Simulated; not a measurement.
The system is BaMn2As2.

```
Ba As Mn
1.0
    -2.13184    2.13184    6.69049
     2.13184   -2.13184    6.69049
     2.13184    2.13184   -6.69049
Ba As Mn
1 2 2
Cartesian
  0.0000 0.0000 0.0000
  0.0000 0.0000 4.8429
  0.0000 0.0000 8.5381
  2.1318 0.0000 3.3452
  0.0000 2.1318 3.3452
```

The cell is a database's computed one.

```yaml
Program: an electronic-structure code
Task: relaxation of cell and atoms
Functional: LDA
Potentials_or_basis: built-in PAW
Cutoff: "420 eV (not typed: the program's choice for these potentials)"
k_mesh: 9 × 9 × 9
Occupations: fermi-dirac, width 0.05 eV
Spin: collinear spin, ferromagnetic start
Starting_moments: "[0.0, 0.0, 0.0, 4.0, 4.0] μB"
```

At the start: volume 24.33 Å³/atom.

Question: Where does the relaxation end?

Answer: It ends after 9 steps and the volume is 18.78 Å³/atom (-22.8 %); space group I4/mmm (No. 139, to 0.05 Å); moment 3.02 μB per cell.

The path:
| step | energy change (eV) | largest force (eV/Å) | volume (Å³) |
| --- | --- | --- | --- |
| 1 | 0.0000 | 1.1182 | 121.63 |
| 2 | -1.1598 | 1.0921 | 105.37 |
| 3 | -1.7107 | 0.3334 | 92.40 |
| 4 | -1.7244 | 0.0713 | 94.20 |
| 5 | -1.7422 | 0.0706 | 94.20 |
| 6 | -1.7571 | 0.2751 | 93.12 |
| 7 | -1.7643 | 0.0120 | 93.67 |
| 8 | -1.7645 | 0.0001 | 93.89 |
| 9 | -1.7618 | 0.0003 | 93.89 |

Final structure:
```xyz
5
Lattice="-1.8938 1.8938 6.5445 1.8938 -1.8938 6.5445 1.8938 1.8938 -6.5445" Properties=species:S:1:pos:R:3 pbc="T T T"
Ba    0.0000    0.0000    0.0000
As    0.0000    0.0000    4.6429
As    0.0000    0.0000    8.4461
Mn    1.8938    0.0000    3.2723
Mn    0.0000    1.8938    3.2723
```

Caveat: the volume moved by over 15 %; the plane-wave basis is chosen anew once the cell has moved, so the energies of steps on either side of that aren't comparable; only a ferromagnetic start was run, and an antiferromagnetic order may lie lower in energy; the PAW data sets come from PBE, with cores solved anew for the run's functional, which leaves a small shift of forces and pressure.

The LDA cell relaxation behind this (5 atoms in its input) took 9.9 min of wall time on 2 threads of Intel Xeon at 2.5 GHz (Skylake/Cascade Lake), with a peak memory of 0.91 GiB. Command: `dft run input.yaml --threads 2 --pin off --max-ram 5632MiB --backend cpu --events-out ev --progress --plain --runs-dir out`. The host was shared, and the program was a development build.
